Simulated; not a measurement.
# TaRu (P4/mmm): a series of runs

One crystal, TaRu, is run at these levels: LDA; tasks: single point, equation of state.

All numbers are computed with an electronic-structure code; they aren't measurements. Logs are shortened: lines on timing, memory, paths and dates and some standing lists are left out, and cuts for length are marked.

## Step 1: Starting point

The structure is tetragonal, space group P4/mmm (No. 123). Conventional cell: a = 3.053 Å, b = 3.053 Å, c = 3.389 Å, α = 90.00°, β = 90.00°, γ = 90.00°. Ta (site symmetry 4/mmm) has 8 Ru at 2.74 Å and 4 Ta at 3.05 Å as nearest neighbours. Ru (site symmetry 4/mmm) is surrounded by 8 Ta at 2.74 Å and 4 Ru at 3.05 Å.

## Step 2: Single point, LDA, 14.85 Å³/atom (volume scaled by 0.94)

The input, input.yaml:

```yaml
crystal:
  lattice:
    - [2.9906763899, 0.0, 0.0]
    - [0.0, 2.9906763899, 0.0]
    - [0.0, 0.0, 3.3198173224]
  atoms:
    - { symbol: Ta, position: [0.5, 0.5, 0.5] }
    - { symbol: Ru, position: [0.0, 0.0, 0.0] }
kpoints:
  mp_grid: { grid: [9, 9, 8] }
scf:
  occupations: { method: fermi_dirac, width: 0.05 }
hamiltonian:
  xc: lda
  pseudopotentials: { kind: all_electron, lapw: { basis_error: 0.001 } }
output:
  forces: true
  stress: true
  eigenvalues: true
```

Potentials or basis: all-electron LAPW, scalar-relativistic.

Started as:

```console
$ dft run input.yaml --threads 1 --pin off --max-ram 3072MiB --backend cpu --events-out ev --progress --plain --runs-dir out
```

The program printed:

```text
Warning: RAYON_NUM_THREADS=1 ignored (pool sized by the plan → 1); use --threads N
LAPW: plane waves up to 8.694 Å⁻¹, error target 1.0e-3 eV per atom; small_component_spin mean_spin; Ru in spheres of 1.309 Å, 32 of its electrons in bands, Dirac shells []; Ta in spheres of 1.380 Å, 43 of its electrons in bands, Dirac shells [] (how accurate: hamiltonian.pseudopotentials.lapw.basis_error, Limitations)
Engine: dft, x86_64-unknown-linux-gnu
Pseudopotentials: kind: all_electron
Pseudopotential: Ta, LAPW, valence charge 43, lapw/all_electron/scalar/gaussian/Ta, Koelling and Harmon's equation, gaussian nucleus
Pseudopotential: Ru, LAPW, valence charge 32, lapw/all_electron/scalar/gaussian/Ru, Koelling and Harmon's equation, gaussian nucleus
Functional definition: SPW92
  exchange = slater_x
  correlation = pw_c
Crystal: 2 atoms, lattice volume = 29.693 Å³
Basis set: ecut = 288.0100356881425 eV, 329 PW (Γ), exchange–correlation at level 2
Bands: 45, of which v1, the nominal top of the filled ones, is band 38 counted from 1 (37 counted from 0)
Symmetry: 16 space group operations
Space group: P4/mmm (ITA 123), of the structure as read, at distance tolerance 3.1e-5 Å
k-points: 75 of 648
Non-local potential: Ta, projectors of the file, none
Non-local potential: Ru, projectors of the file, none
Initial density: superposition of atomic densities (chi_scale 0.1, normalization cell, long waves kept (reshape's long-wave potential 0.00 eV rms))
Initial wavefunctions: plane waves of lowest kinetic energy (no species holds an atomic orbital)
Functional: x = slater, c = lda
iter 1 solved again at ethr=1.44e-3 eV; its pass at ethr=1.00e-1 eV (dr2=1.08e0 eV) is discarded
SCF iter   1: F=—  HF=-547496.113095 eV  |F-HF|=—  |Δ(HF+E_count)|=         —  Δρ=5.90e-2  dr2=1.08e0  ethr=1.44e-3  ⟨swp⟩=2.0  Hψ=20189  notcnv=0
preconditioner: auto → Kerker (q_TF=auto, 3.184 Å⁻¹)  [metal: Δε(μ)=0.007 eV  Ē_g=25.436 eV  σ=0.050 eV  W_gap=0.03  n_scr=18 (ndim 8)  ℏωp=42.6 eV  f_vac=0.000  D(μ)=2.18/eV (n_scr^D=26)]
SCF iter   2: F=—  HF=-547496.174232 eV  |F-HF|=—  |Δ(HF+E_count)|=   6.11e-2  Δρ=7.22e-2  dr2=2.82e0  ethr=1.44e-3  ⟨swp⟩=2.5  Hψ=10089  notcnv=0
SCF iter   3: F=—  HF=-547495.180751 eV  |F-HF|=—  |Δ(HF+E_count)|=   9.93e-1  Δρ=2.08e-2  dr2=1.56e-1  ethr=1.44e-3  ⟨swp⟩=2.0  Hψ=9300  notcnv=0
SCF iter   4: F=—  HF=-547495.125662 eV  |F-HF|=—  |Δ(HF+E_count)|=         —  Δρ=7.54e-3  dr2=2.20e-2  ethr=2.08e-4  ⟨swp⟩=2.0  Hψ=10283  notcnv=0
the basis was enlarged: its passes take 272.2 KiB over the memory plan, 1 of 1 planned eigensolver slots
SCF iter   5: F=—  HF=-547495.117620 eV  |F-HF|=—  |Δ(HF+E_count)|=   8.04e-3  Δρ=5.00e-3  dr2=6.89e-3  ethr=2.94e-5  ⟨swp⟩=2.0  Hψ=9981  notcnv=0
SCF iter   6: F=—  HF=-547495.119583 eV  |F-HF|=—  |Δ(HF+E_count)|=   1.96e-3  Δρ=2.85e-3  dr2=2.44e-3  ethr=9.19e-6  ⟨swp⟩=2.0  Hψ=9982  notcnv=0
SCF iter   7: F=—  HF=-547495.118401 eV  |F-HF|=—  |Δ(HF+E_count)|=   1.18e-3  Δρ=1.72e-3  dr2=1.34e-3  ethr=3.25e-6  ⟨swp⟩=2.0  Hψ=9982  notcnv=0
iter 8 solved again at ethr=3.11e-8 eV; its pass at ethr=1.79e-6 eV (dr2=2.33e-5 eV) is discarded
SCF iter   8: F=—  HF=-547495.117949 eV  |F-HF|=—  |Δ(HF+E_count)|=   4.52e-4  Δρ=3.97e-4  dr2=2.33e-5  ethr=3.11e-8  ⟨swp⟩=2.0  Hψ=16889  notcnv=0
SCF iter   9: F=—  HF=-547495.117932 eV  |F-HF|=—  |Δ(HF+E_count)|=   1.68e-5  Δρ=1.42e-4  dr2=4.35e-6  ethr=3.11e-8  ⟨swp⟩=2.0  Hψ=9982  notcnv=0
SCF iter  10: F=—  HF=-547495.117934 eV  |F-HF|=—  |Δ(HF+E_count)|=   1.26e-6  Δρ=1.06e-4  dr2=6.35e-6  ethr=5.79e-9  ⟨swp⟩=2.0  Hψ=9982  notcnv=0  recentre
SCF iter  11: F=—  HF=-547495.117932 eV  |F-HF|=—  |Δ(HF+E_count)|=   1.53e-6  Δρ=3.54e-5  dr2=4.78e-7  ethr=5.79e-9  ⟨swp⟩=2.0  Hψ=9982  notcnv=0
SCF iter  12: F=-547495.117932 eV  HF=-547495.117932 eV  |F-HF|=2.19e-8  |Δ(HF+E_count)|=   2.79e-8  Δρ=7.45e-6  dr2=3.12e-8  ethr=6.38e-10  ⟨swp⟩=2.0  Hψ=9982  notcnv=0
SCF 1 converged in 12 iterations: F = -547495.117932 eV  dr2 = 3.12e-8
SCF converged after 12 iterations
Free energy (F): -547495.117932 eV
Harris-Foulkes:  -547495.117932 eV  (|F-HF|=2.19e-8)
Internal energy: -547495.096460 eV  (E = F + TS)
E sigma→0 (E₀):  -547495.107196 eV
Entropy (-TS):   -0.021472 eV (-10.736 meV/atom)
Fermi energy:    27.486894 eV
--- Per-component energies (eV) ---
  E_band       = -8909.017847
  E_kinetic    = 601587.326287
  E_xc         = -11893.651006
  E_electrostatic = -1137188.771741  (all electrons and nuclei)
  E_smearing   = -0.021472  (= −TS)
  E_closure    = 0.000000  (closes the sum)
  E_atoms      = -547473.053281  (free atoms, spherical and without spin; not in F)
  Σ components = -547495.117932   (vs F -547495.117932, Δ=0.00e0)
  Basis errors (estimates in eV, not in F): energy 2.6e-4 per atom: plane waves 2.2e-4 (1.1e-4 summed), levels above the bands 1.6e-97, relativity 9.8e-9, radial functions 4.5e-5, core shells 7.3e-8; eigenvalues (radial functions only) 4.7e-6; not estimated: angular momenta, meshes, grids; target (lapw.basis_error) 1.0e-3; muffin-tin radii Ru 1.309 Å, Ta 1.380 Å
--- Forces (eV/Å), atoms counted from 1 ---
  atom   1  Ta    -0.00000000    -0.00000000     0.00000000
  atom   2  Ru    -0.00000000    -0.00000000     0.00000000
  max |Σ_I F_I| component: 1.03e-29 eV/Å
--- Stress (GPa, compression-positive) ---
        6.500597       0.000000       0.000000
        0.000000       6.500597       0.000000
        0.000000       0.000000       7.289886
  P = ⅓ Tr σ = 6.7637 GPa (67.637 kbar)
--- Band table (eV; the first three rows and the last of 75) ---
  k-point 0: bands = ["-415.6982", "-415.6707", "-415.6707", "-367.1934", "-367.1934", "-367.1930", "-242.4615", "-242.4468", "-242.4250", "-242.4250", "-242.3964", "-189.2870", "-189.2796", "-189.2759", "-189.2683", "-189.2683", "-45.4088", "-40.7667", "-15.5153", "-15.4228", "-15.4228", "-7.2182", "-7.0555", "-7.0555", "7.4103", "7.4103", "7.4114", "7.4184", "7.4293", "7.4308", "7.4308", "18.4891", "21.0769", "21.3257", "24.8822", "24.8822", "25.8283", "27.8929", "29.3516", "32.1183", "32.2607", "32.2607", "34.4064", "37.2396", "37.2396"]
  k-point 1: bands = ["-415.6982", "-415.6707", "-415.6707", "-367.1934", "-367.1934", "-367.1930", "-242.4615", "-242.4468", "-242.4250", "-242.4250", "-242.3964", "-189.2870", "-189.2796", "-189.2759", "-189.2683", "-189.2683", "-45.4076", "-40.7667", "-15.5211", "-15.4203", "-15.4203", "-7.2570", "-7.0582", "-7.0582", "7.4091", "7.4106", "7.4106", "7.4175", "7.4288", "7.4311", "7.4311", "18.8132", "21.3097", "21.4854", "24.9364", "24.9364", "25.9194", "27.4999", "29.3068", "31.3950", "31.3950", "31.9176", "33.5575", "38.4518", "38.4518"]
  k-point 2: bands = ["-415.6982", "-415.6707", "-415.6707", "-367.1934", "-367.1934", "-367.1930", "-242.4615", "-242.4468", "-242.4250", "-242.4250", "-242.3964", "-189.2870", "-189.2796", "-189.2759", "-189.2683", "-189.2683", "-45.4048", "-40.7668", "-15.5352", "-15.4143", "-15.4143", "-7.3496", "-7.0649", "-7.0649", "7.4035", "7.4113", "7.4113", "7.4153", "7.4274", "7.4322", "7.4322", "19.7131", "21.8957", "21.9510", "25.1053", "25.1053", "26.1613", "26.5241", "28.9961", "29.9288", "29.9288", "31.4219", "31.9782", "40.9232", "40.9232"]
  k-point 74: bands = ["-415.6982", "-415.6707", "-415.6707", "-367.1934", "-367.1934", "-367.1930", "-242.4615", "-242.4468", "-242.4250", "-242.4250", "-242.3964", "-189.2870", "-189.2796", "-189.2759", "-189.2683", "-189.2683", "-45.3701", "-40.7085", "-15.5869", "-15.5848", "-15.5248", "-7.5539", "-7.5494", "-7.3621", "7.4060", "7.4060", "7.4140", "7.4156", "7.4247", "7.4249", "7.4448", "23.3700", "23.5461", "23.8688", "24.3225", "24.6231", "24.6819", "27.0457", "27.9020", "31.3780", "32.5777", "35.7397", "35.9722", "37.8585", "38.2455"]
```

It took 50 s on 1 thread of Intel Xeon Platinum 8259CL at 2.50GHz (Skylake/Cascade Lake), shared host; peak memory 0.5 GiB.

What came out:

```yaml
Free_energy: -547495.1179 eV
Pressure: 6.8 GPa
Band_gap_on_the_k_mesh: none (metal or under the smearing width)
```

## Step 3: Single point, LDA, 15.16 Å³/atom (volume scaled by 0.96)

Changes to input.yaml since step 2:

```diff
@@ -2,5 +2,5 @@
   lattice:
-    - [2.9906763899, 0.0, 0.0]
-    - [0.0, 2.9906763899, 0.0]
-    - [0.0, 0.0, 3.3198173224]
+    - [3.0117381852, 0.0, 0.0]
+    - [0.0, 3.0117381852, 0.0]
+    - [0.0, 0.0, 3.343197088]
   atoms:
```

Potentials or basis: all-electron LAPW, scalar-relativistic.

Started as:

```console
$ dft run input.yaml --threads 1 --pin off --max-ram 3072MiB --backend cpu --events-out ev --progress --plain --runs-dir out
```

Run time: 55 s. Hardware: 1 thread of Intel Xeon Platinum 8259CL at 2.50GHz (Skylake/Cascade Lake), shared host; peak memory 0.49 GiB.

Results (log left out):

- Free energy: -547495.1319 eV
- Pressure: 0.4 GPa
- Band gap on the k mesh: none (metal or under the smearing width)

## Step 4: Single point, LDA, 15.48 Å³/atom (volume scaled by 0.98)

Changes to input.yaml since step 3:

```diff
@@ -2,5 +2,5 @@
   lattice:
-    - [3.0117381852, 0.0, 0.0]
-    - [0.0, 3.0117381852, 0.0]
-    - [0.0, 0.0, 3.343197088]
+    - [3.0325094497, 0.0, 0.0]
+    - [0.0, 3.0325094497, 0.0]
+    - [0.0, 0.0, 3.3662543482]
   atoms:
```

Started as:

```console
$ dft run input.yaml --threads 1 --pin off --max-ram 3072MiB --backend cpu --events-out ev --progress --plain --runs-dir out
```

It took 63 s on 1 thread of Intel Xeon Platinum 8259CL at 2.50GHz (Skylake/Cascade Lake), shared host; peak memory 0.49 GiB.

It converged, with:

```yaml
Free_energy: -547495.1221 eV
Pressure: -5.3 GPa
Band_gap_on_the_k_mesh: none (metal or under the smearing width)
```

## Step 5: Single point, LDA, 15.79 Å³/atom

Changes to input.yaml since step 4:

```diff
@@ -2,5 +2,5 @@
   lattice:
-    - [3.0325094497, 0.0, 0.0]
-    - [0.0, 3.0325094497, 0.0]
-    - [0.0, 0.0, 3.3662543482]
+    - [3.053, 0.0, 0.0]
+    - [0.0, 3.053, 0.0]
+    - [0.0, 0.0, 3.389]
   atoms:
```

Started as:

```console
$ dft run input.yaml --threads 1 --pin off --max-ram 3072MiB --backend cpu --events-out ev --progress --plain --runs-dir out
```

Wall time 62 s (1 thread of Intel Xeon Platinum 8259CL at 2.50GHz (Skylake/Cascade Lake), shared host); peak memory 0.49 GiB.

Results (log left out):

| Property | Result |
| --- | --- |
| Free energy | -547495.0911 eV |
| Pressure | -10.4 GPa |
| Band gap on the k mesh | none (metal or under the smearing width) |

## Step 6: Single point, LDA, 16.11 Å³/atom (volume scaled by 1.02)

Changes to input.yaml since step 5:

```diff
@@ -2,5 +2,5 @@
   lattice:
-    - [3.053, 0.0, 0.0]
-    - [0.0, 3.053, 0.0]
-    - [0.0, 0.0, 3.389]
+    - [3.0732191323, 0.0, 0.0]
+    - [0.0, 3.0732191323, 0.0]
+    - [0.0, 0.0, 3.4114443627]
   atoms:
```

Potentials or basis: all-electron LAPW, scalar-relativistic.

Started as:

```console
$ dft run input.yaml --threads 1 --pin off --max-ram 3072MiB --backend cpu --events-out ev --progress --plain --runs-dir out
```

Wall time 58 s (1 thread of Intel Xeon Platinum 8259CL at 2.50GHz (Skylake/Cascade Lake), shared host); peak memory 0.48 GiB.

It converged, with:

```
Free energy            : -547495.0411 eV
Pressure               : -14.9 GPa
Band gap on the k mesh : none (metal or under the smearing width)
```

## Step 7: Single point, LDA, 16.43 Å³/atom (volume scaled by 1.04)

Changes to input.yaml since step 6:

```diff
@@ -2,5 +2,5 @@
   lattice:
-    - [3.0732191323, 0.0, 0.0]
-    - [0.0, 3.0732191323, 0.0]
-    - [0.0, 0.0, 3.4114443627]
+    - [3.0931756599, 0.0, 0.0]
+    - [0.0, 3.0931756599, 0.0]
+    - [0.0, 0.0, 3.4335972195]
   atoms:
```

Started as:

```console
$ dft run input.yaml --threads 1 --pin off --max-ram 3072MiB --backend cpu --events-out ev --progress --plain --runs-dir out
```

It took 56 s on 1 thread of Intel Xeon Platinum 8259CL at 2.50GHz (Skylake/Cascade Lake), shared host; peak memory 0.49 GiB.

Results (log left out):

```
Free energy            : -547494.9741 eV
Pressure               : -19.0 GPa
Band gap on the k mesh : none (metal or under the smearing width)
```

## Step 8: Single point, LDA, 16.74 Å³/atom (volume scaled by 1.06)

Changes to input.yaml since step 7:

```diff
@@ -2,5 +2,5 @@
   lattice:
-    - [3.0931756599, 0.0, 0.0]
-    - [0.0, 3.0931756599, 0.0]
-    - [0.0, 0.0, 3.4335972195]
+    - [3.1128779469, 0.0, 0.0]
+    - [0.0, 3.1128779469, 0.0]
+    - [0.0, 0.0, 3.4554678552]
   atoms:
```

Started as:

```console
$ dft run input.yaml --threads 1 --pin off --max-ram 3072MiB --backend cpu --events-out ev --progress --plain --runs-dir out
```

Run time: 50 s. Hardware: 1 thread of Intel Xeon Platinum 8259CL at 2.50GHz (Skylake/Cascade Lake), shared host; peak memory 0.48 GiB.

The run converged. Its results:

- Free energy: -547494.8918 eV
- Pressure: -22.7 GPa
- Band gap on the k mesh: none (metal or under the smearing width)

## Step 9: Equation of state, LDA

Potentials or basis: all-electron LAPW, scalar-relativistic.

This step only gathers the single runs of the series.

Results:

```yaml
Equilibrium_volume: 15.18 Å³/atom
Bulk_modulus_at_fixed_shape_and_positions: 287 GPa
Pressure_derivative_of_the_bulk_modulus: 4.3
```

Energy against volume, from the lowest point:
```
volume (Å³/atom)  energy (meV/atom)
          14.846               6.97
          15.162               0.00
          15.478               4.87
          15.794              20.37
          16.110              45.38
          16.426              78.90
          16.742             120.05
```

Caveat: the cell was scaled at fixed shape and fractional positions, which overstates the stiffness of a crystal with free parameters, most of all of layers and chains.
